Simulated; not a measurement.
Runs of the program on BiClO. The structure is tetragonal, space group P4/nmm (No. 129). Conventional cell: a = 3.886 Å, b = 3.886 Å, c = 7.349 Å, α = 90.00°, β = 90.00°, γ = 90.00°. Bi (site symmetry 4mm) has 4 O at 2.31 Å as nearest neighbours. Around Cl (site symmetry 4mm) lie 5 Bi at 3.06 to 3.50 Å and 4 O at 3.24 Å and 4 Cl at 3.50 Å. O (site symmetry -4m2) has 4 Bi at 2.31 Å as nearest neighbours.

```csv
level,gap on the mesh (eV),pressure (GPa),relaxed volume (Å³/atom)
PBEsol+D4,2.58,0.0,(b)
RPBE+D3(BJ),(c),0.0,16.32
PBEsol+D3(BJ),(a),0.0,17.68
RPBE+D4,2.74,0.0,18.54
```

Alike in all rows: task relaxation of cell and atoms; potentials or basis built-in PAW; no spin polarisation; cell relaxed; k mesh 7 × 7 × 4; cutoff (eV) 420; smearing fermi-dirac 0.05 eV.

Fill in the values left out.

(a) 2.61; (b) 17.92; (c) 2.84.

Caveats: odd divisions of the mesh miss points on the zone boundary, where band edges often lie, so the gap on the mesh can be too wide; the plane-wave basis is chosen anew once the cell has moved, so the energies of steps on either side of that aren't comparable; spin-orbit coupling is left out, which as a rule narrows the gap of such compounds by several tenths of an eV; the PAW data sets come from PBE, with cores solved anew for the run's functional, which leaves a small shift of forces and pressure; the volume moved by -12 % from the deposited cell, more than functionals usually miss (some runs).

A k mesh can miss the band edges, and the runs leave out spin-orbit coupling on Bi.

Runs at the PBE level aren't shown here.

Wall times with 6 atoms in the input: RPBE+D3(BJ) cell relaxation, 8.9 s; PBEsol+D3(BJ) cell relaxation, 9.3 s; RPBE+D4 cell relaxation, 10 s; PBEsol+D4 cell relaxation, 10 s. They ran on 2 threads of AMD EPYC 9R45 (Zen 5). Launch command: `dft run input.yaml --threads 2 --pin off --max-ram 5632MiB --backend cpu --events-out ev --progress --plain --runs-dir out`. The times give a sense of scale, and aren't a controlled comparison. The hosts were shared with other jobs. The program was a development build.
